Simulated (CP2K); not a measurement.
Set up this calculation in CP2K 2026.2, as the native input.

```
Task                                   : band structure
Functional                             : SCAN
Potentials or basis                    : POTENTIAL_UZH Zr GTH-SCAN-q12, Se GTH-SCAN-q6; TZVP-MOLOPT-SCAN-GTH basis
Density cutoff                         : 9524 eV
k mesh                                 : 5 × 7 × 3
Occupations                            : fermi-dirac, width 0.01 eV
Spin                                   : no spin polarisation
SCF solver                             : diagonalisation with k points
Quickstep method                       : GPW
EPS_DEFAULT                            : 1.0E-10
EPS_SCF                                : 1.0E-6
MAX_SCF                                : 100
SCF_GUESS                              : ATOMIC
k points reduced by the point group    : yes
Mesh centred on Gamma                  : yes
CHOLESKY                               : OFF
EPS_EIGVAL                             : 1.0E-7
MIXING METHOD                          : BROYDEN_MIXING
MIXING ALPHA                           : 0.4
NBUFFER                                : 8
NGRIDS                                 : 5
Basis sets                             : Zr TZVP-MOLOPT-SCAN-GTH-q12, Se TZVP-MOLOPT-SCAN-GTH-q6
Potentials                             : Zr GTH-SCAN-q12 of POTENTIAL_UZH, Se GTH-SCAN-q6 of POTENTIAL_UZH
ADDED_MOS                              : [28]
Points a segment of the path (NPOINTS) : 8
Bands added on the path                : 6
MPI ranks                              : 3
REL_CUTOFF (Ry)                        : 60 Ry
MIXING BETA (1/bohr)                   : 1.5 1/bohr
CUTOFF of the grids                    : 700 Ry
```

Crystal: ZrSe3.

```
Zr Se
1.0
     5.41090    0.00000    0.00000
     0.00000    3.74880    0.00000
    -1.22942    0.00000    9.36363
Zr Se
2 6
Direct
  0.71500 0.75000 0.34400
  0.28500 0.25000 0.65600
  0.11200 0.75000 0.83100
  0.88800 0.25000 0.16900
  0.54400 0.75000 0.82600
  0.45600 0.25000 0.17400
  0.23800 0.75000 0.44600
  0.76200 0.25000 0.55400
```

One way to write it, as run:

zrse3_bands.inp

```
&GLOBAL
  PROJECT zrse3_bands
  RUN_TYPE ENERGY_FORCE
  PRINT_LEVEL LOW
&END GLOBAL
&FORCE_EVAL
  METHOD QS
  STRESS_TENSOR ANALYTICAL
  &DFT
    BASIS_SET_FILE_NAME BASIS_MOLOPT_UZH
    POTENTIAL_FILE_NAME POTENTIAL_UZH
    &MGRID
      CUTOFF 700
      REL_CUTOFF 60
      NGRIDS 5
    &END MGRID
    &QS
      METHOD GPW
      EPS_DEFAULT 1.0E-10
    &END QS
    &KPOINTS
      SCHEME MONKHORST-PACK 5 7 3
      GAMMA_CENTERED T
      SYMMETRY T
      SYMMETRY_BACKEND SPGLIB
    &END KPOINTS
    &SCF
      SCF_GUESS ATOMIC
      EPS_SCF 1.0E-6
      MAX_SCF 100
      ADDED_MOS 28
      CHOLESKY OFF
      EPS_EIGVAL 1.0E-7
      &DIAGONALIZATION ON
        ALGORITHM STANDARD
      &END DIAGONALIZATION
      &MIXING ON
        METHOD BROYDEN_MIXING
        ALPHA 0.4
        BETA 1.5
        NBUFFER 8
      &END MIXING
      &SMEAR ON
        METHOD FERMI_DIRAC
        ELECTRONIC_TEMPERATURE [K] 116.045
      &END SMEAR
    &END SCF
    &XC
      &XC_FUNCTIONAL
        &MGGA_X_SCAN
        &END MGGA_X_SCAN
        &MGGA_C_SCAN
        &END MGGA_C_SCAN
      &END XC_FUNCTIONAL
    &END XC
    &PRINT
      &KPOINTS ON
      &END KPOINTS
      &MULLIKEN ON
      &END MULLIKEN
      &MO ON
        ENERGIES T
        OCCUPATION_NUMBERS T
        &EACH
          QS_SCF 0
        &END EACH
        ADD_LAST NUMERIC
      &END MO
      &BAND_STRUCTURE
        FILE_NAME bands.bs
        ADDED_MOS 6
        &KPOINT_SET
          UNITS B_VECTOR
          NPOINTS 8
          SPECIAL_POINT GAMMA 0.00000000 0.00000000 0.00000000
          SPECIAL_POINT Y 0.00000000 0.00000000 0.50000000
          SPECIAL_POINT H -0.47068354 0.00000000 0.60694490
          SPECIAL_POINT C -0.50000000 0.00000000 0.50000000
          SPECIAL_POINT E -0.50000000 0.50000000 0.50000000
          SPECIAL_POINT M1 -0.52931646 0.50000000 0.39305510
          SPECIAL_POINT A -0.50000000 0.50000000 0.00000000
          SPECIAL_POINT X -0.50000000 0.00000000 0.00000000
          SPECIAL_POINT H1 -0.52931646 0.00000000 0.39305510
        &END KPOINT_SET
        &KPOINT_SET
          UNITS B_VECTOR
          NPOINTS 8
          SPECIAL_POINT M -0.47068354 0.50000000 0.60694490
          SPECIAL_POINT D 0.00000000 0.50000000 0.50000000
          SPECIAL_POINT Z 0.00000000 0.50000000 0.00000000
        &END KPOINT_SET
        &KPOINT_SET
          UNITS B_VECTOR
          NPOINTS 8
          SPECIAL_POINT Y 0.00000000 0.00000000 0.50000000
          SPECIAL_POINT D 0.00000000 0.50000000 0.50000000
        &END KPOINT_SET
      &END BAND_STRUCTURE
    &END PRINT
  &END DFT
  &SUBSYS
    &CELL
      A 5.4109000000 0.0000000000 0.0000000000
      B 0.0000000000 3.7488000000 0.0000000000
      C -1.2294209091 0.0000000000 9.3636349901
      PERIODIC XYZ
    &END CELL
    &COORD
      SCALED
      Zr  0.7150000000 0.7500000000 0.3440000000
      Zr  0.2850000000 0.2500000000 0.6560000000
      Se  0.1120000000 0.7500000000 0.8310000000
      Se  0.8880000000 0.2500000000 0.1690000000
      Se  0.5440000000 0.7500000000 0.8260000000
      Se  0.4560000000 0.2500000000 0.1740000000
      Se  0.2380000000 0.7500000000 0.4460000000
      Se  0.7620000000 0.2500000000 0.5540000000
    &END COORD
    &KIND Zr
      BASIS_SET TZVP-MOLOPT-SCAN-GTH-q12
      POTENTIAL GTH-SCAN-q12
    &END KIND
    &KIND Se
      BASIS_SET TZVP-MOLOPT-SCAN-GTH-q6
      POTENTIAL GTH-SCAN-q6
    &END KIND
    &PRINT
      &ATOMIC_COORDINATES ON
      &END ATOMIC_COORDINATES
      &CELL ON
      &END CELL
    &END PRINT
  &END SUBSYS
  &PRINT
    &FORCES ON
    &END FORCES
    &STRESS_TENSOR ON
    &END STRESS_TENSOR
  &END PRINT
&END FORCE_EVAL
```

Potentials or basis: POTENTIAL_UZH Zr GTH-SCAN-q12, Se GTH-SCAN-q6; TZVP-MOLOPT-SCAN-GTH basis.

Run with:

```console
$ OMP_NUM_THREADS=1 mpirun -n 3 cp2k.psmp -i zrse3_bands.inp -o zrse3_bands.out
```

Results of the run:

| Item | Value |
| --- | --- |
| Pressure | 2.4 GPa |
| Largest force | 0.270 eV/Å |
| Band gap on the k mesh | 0.85 eV, indirect (least direct gap 1.03 eV) |
| Band gap along the path | 0.57 eV, indirect (least direct gap 0.89 eV) |
| Mulliken charges | Zr +0.29; Se -0.05, -0.06, -0.18 e |

Caveat: Mulliken charges move with the basis; the mesh misses the band edges, which the band path finds closer together; the basis of atomic orbitals isn't converged, which shifts pressures, moduli and gaps.

It took 2.2 min on 3 MPI ranks on Arm Neoverse V1 (shared host).
